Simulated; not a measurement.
## Ti$_{2}$C: strain energy, fitted

Ti$_{2}$C, R-3m, a = 3.078 Å, c = 14.463 Å. The structure is a Materials Project entry; whether it is the stable form wasn't checked. The program: r2SCAN, PAW, 500 eV, Γ-centred 12×12×4 mesh on 9 atoms, Gaussian smearing 0.10 eV; no spin polarisation. Series: strain along c alone, the other axes held, atoms relaxed; x is the strain in per cent. y is the free energy over the unstrained cell, V0 = 13.184 Å³/atom.

| x (%) | y (meV/atom) |
| --- | --- |
| -3.0 | 9.22 |
| -2.0 | 4.01 |
| -1.0 | ? |
| 0.0 | 0.00 |
| 1.0 | 0.95 |
| 2.0 | 3.71 |

Task: Fit y = c2 x² + c3 x³ to the other rows, turn c2 into a modulus, and predict the missing energy.

Result: Least squares on the rows shown. y = 0.9660 x² − 0.01938 x³. In eV per unit strain² c2 is 9.660; this is C33 with relaxed ions (E = ½ C33 V0 ε²): 2 × 9.660 × 160.2 / (13.184) = 235 GPa. At x = -1.0 the fit asked for gives 0.99 meV/atom. The run gave 0.98 meV/atom, so the fit is 0.01 meV/atom too high, within twice the rms miss on the fitted rows (0.005 meV/atom).

Cost: 6 runs of about 25 core-minutes in all, on Intel Xeon Processor @ 2.50GHz (Skylake/Cascade Lake) (shared hosts).